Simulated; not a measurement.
## What moves the field gradients of Na4GeO4?

Cell of run 1: a computed structure from the Materials Project (it need not be an observed phase).

```cif
data_Na4GeO4
_symmetry_space_group_name_H-M 'P-1'
_symmetry_Int_Tables_number 2
_cell_length_a 5.6576
_cell_length_b 5.6637
_cell_length_c 8.5459
_cell_angle_alpha 81.352
_cell_angle_beta 71.362
_cell_angle_gamma 68.109
loop_
_atom_site_label
_atom_site_type_symbol
_atom_site_symmetry_multiplicity
_atom_site_Wyckoff_symbol
_atom_site_fract_x
_atom_site_fract_y
_atom_site_fract_z
Na1 Na 2 i 0.9816 0.2345 0.0638
Na2 Na 2 i 0.4474 0.7400 0.1037
Na3 Na 2 i 0.8923 0.7729 0.3198
Na4 Na 2 i 0.2589 0.7429 0.5129
Ge Ge 2 i 0.3429 0.2209 0.2552
O11 O 2 i 0.3366 0.9706 0.8623
O12 O 2 i 0.7965 0.5249 0.8760
O14 O 2 i 0.8608 0.9700 0.6954
O16 O 2 i 0.6480 0.6547 0.5714
```

One atom of each set is listed.

All runs are DFT with the program (plane waves and PAW, scalar-relativistic unless spin–orbit coupling is named, Γ-centred meshes, Fermi–Dirac smearing where given) in this cell.

Run 1: PBE, atoms as given; 420 eV, 5×4×3 k-points, smearing 0.02 eV.
Run 2: r2SCAN, atoms as given; 500 eV, 5×4×3 k-points, smearing 0.02 eV.
Run 3: PBE, gradients read without the response of the cores, atoms as given; 420 eV, 5×4×3 k-points, smearing 0.02 eV.

(1) What does each run give, and what moves the gradients most?

Results:

(1) 

```csv
run,O11 V_zz (η),O14 V_zz (η),O16 V_zz (η)
1,8.51 (0.10),8.42 (0.07),8.68 (0.10)
2,8.58 (0.10),8.50 (0.07),8.63 (0.11)
3,8.74 (0.10),8.65 (0.07),8.92 (0.10)
```

V_zz in 10²¹ V/m²; 3 of the 9 sets of like atoms are followed. Against run 1, the gradient tensors on these sites move by at most 0.12 in run 2 (O14), 0.24 in run 3 (O16). Taken one at a time, the response of the cores moves the tensors on these sites by up to 0.24 (largest principal value of the change, on O16), the functional (r2SCAN with its higher cutoff) by 0.12 (O14).

In runs 1, 3 the atoms aren't at the calculated equilibrium (largest force 0.34, 0.34 eV/Å).

Time and hardware: 3 timed runs behind this (inputs of 18 atoms) needed 26 to 51 s of wall time each, on one thread of Intel Xeon 6975P-C (Granite Rapids). Launch command: `dft run input.yaml --threads 1 --pin off --max-ram 2560MiB --backend cpu --events-out ev --progress --plain --runs-dir out`. The hosts were shared, and the program was a development build.
